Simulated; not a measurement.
## Ti3Sn: equation of state with PBEsol

The system is Ti3Sn.

```xyz
4
Lattice="4.1569 0.0000 0.0000 0.0000 4.1569 0.0000 0.0000 0.0000 4.1569" Properties=species:S:1:pos:R:3 pbc="T T T"
Sn    0.0000    0.0000    0.0000
Ti    0.0000    2.0785    2.0785
Ti    2.0785    0.0000    2.0785
Ti    2.0785    2.0785    0.0000
```

Measurements of this composition are mostly on another form, of space group No. 194.

```
Program             : unnamed code
Task                : equation of state
Functional          : PBEsol
Potentials or basis : built-in PAW
Cutoff              : 420 eV
Density cutoff      : 1680 eV
k mesh              : 7 × 7 × 7
Occupations         : fermi-dirac, width 0.05 eV
Spin                : no spin polarisation
```

* Equilibrium volume: 17.40 Å³/atom
* Bulk modulus: 123 GPa
* Pressure derivative of the bulk modulus: 4.0

Energy against volume, from the lowest point:
```tsv
volume (Å³/atom)	energy (meV/atom)
16.881	5.65
17.240	0.00
17.599	0.32
17.958	6.03
18.317	16.61
18.676	31.59
19.035	50.53
```

All runs of the series together: 12 s on 2 threads of Arm Neoverse V1, on a shared host.
